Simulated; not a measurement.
The system is EuAl2Ge2.

```
CELL_PARAMETERS angstrom
4.21400 0.00000 0.00000
-2.10700 3.64943 0.00000
0.00000 0.00000 7.32000
ATOMIC_POSITIONS crystal
Eu 0.00000 0.00000 0.00000
Ge 0.66667 0.33333 0.73160
Ge 0.33333 0.66667 0.26840
Al 0.66667 0.33333 0.36170
Al 0.33333 0.66667 0.63830
```

Base run:

- Program: an electronic-structure code
- Functional: PBEsol
- Potentials or basis: built-in PAW
- Cutoff: 420 eV
- Density cutoff: 1680 eV
- k mesh: 7 × 7 × 4
- Occupations: fermi-dirac, width 0.05 eV
- Spin: collinear spin, ferromagnetic start
- Starting moments: [7.0, 0.0, 0.0, 0.0, 0.0] μB

Its results: band gap on the k mesh none (metal or under the smearing width); pressure -2.4 GPa; net moment 6.87 μB per cell; site moments Eu +6.72; Ge -0.03; Al -0.01 μB; largest force 0.307 eV/Å.

Q: After a change of settings the same cell gave: band gap on the k mesh none (metal or under the smearing width); pressure -4.3 GPa; net moment 6.86 μB per cell; site moments Eu +6.72; Ge -0.02; Al -0.01 μB; largest force 0.265 eV/Å. Which change was it?
A. functional from PBEsol to LDA
B. functional from PBEsol to r2SCAN; cutoff from 420 eV to 500 eV; density cutoff from 1680 eV to 2000 eV
C. functional from PBEsol to BLYP

A: A.

LDA binds more tightly than PBEsol, so the same cell stands under less pressure.

Caveats: spin-orbit coupling is left out, which moves the levels of the heavy elements; without U or exact exchange the f levels are misplaced, which can close gaps and shift moments and volumes; the PAW data sets come from PBE, with cores solved anew for the run's functional, which leaves a small shift of forces and pressure.

Not every run made on this cell is shown here.

Wall time of the runs with 5 atoms in the input: BLYP band structure, 8.5 s; LDA band structure, 15 s; r2SCAN band structure, 20 s; PBEsol band structure, 29 s. They ran on 2 threads of various AMD EPYC and Intel Xeon processors. Launch command: `dft run input.yaml --threads 2 --pin off --max-ram 5632MiB --backend cpu --events-out ev --progress --plain --runs-dir out`. The times give a sense of scale, and aren't a controlled comparison. The hosts were shared, so the times are rough. The program was a development build.
